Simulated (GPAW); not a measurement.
Crystal: SiC (Moissanite 3C).

```
CELL_PARAMETERS angstrom
3.08157 0.00000 0.00000
1.54079 2.66872 0.00000
1.54079 0.88957 2.51609
ATOMIC_POSITIONS crystal
Si 0.00000 0.00000 0.00000
C 0.75000 0.75000 0.75000
```

Base run:

* Program: GPAW 26.7.0
* Functional: BEEF-vdW
* Potentials or basis: GPAW PAW data sets (gpaw-data 1.2.1)
* Cutoff: 800 eV
* Basis: pw
* k mesh: 10 × 10 × 10
* Occupations: fermi-dirac, width 0.05 eV
* Spin: no spin polarisation

Its results: band gap on the k mesh 1.56 eV, indirect (least direct gap 4.73 eV).

Question: The run is repeated on the same cell with these changes: functional from BEEF-vdW to HSE06; cutoff from 800 eV to 600 eV; k mesh from 10 × 10 × 10 to 5 × 5 × 5. What comes out?

Answer: Band gap on the k mesh 2.81 eV, indirect (least direct gap 6.07 eV).

Several settings changed at once, so the effect can't be laid on one alone.

Caveats: some runs use coarse meshes; an odd mesh through Γ misses points on the zone boundary, where band edges often lie (some runs).

Wall-clock times with 2 atoms in the input: BEEF-vdW band structure, 30 s; HSE06 single point, 24 min. They ran on one thread of Arm Neoverse V1. This isn't a like-for-like benchmark. The hosts were shared with other jobs.
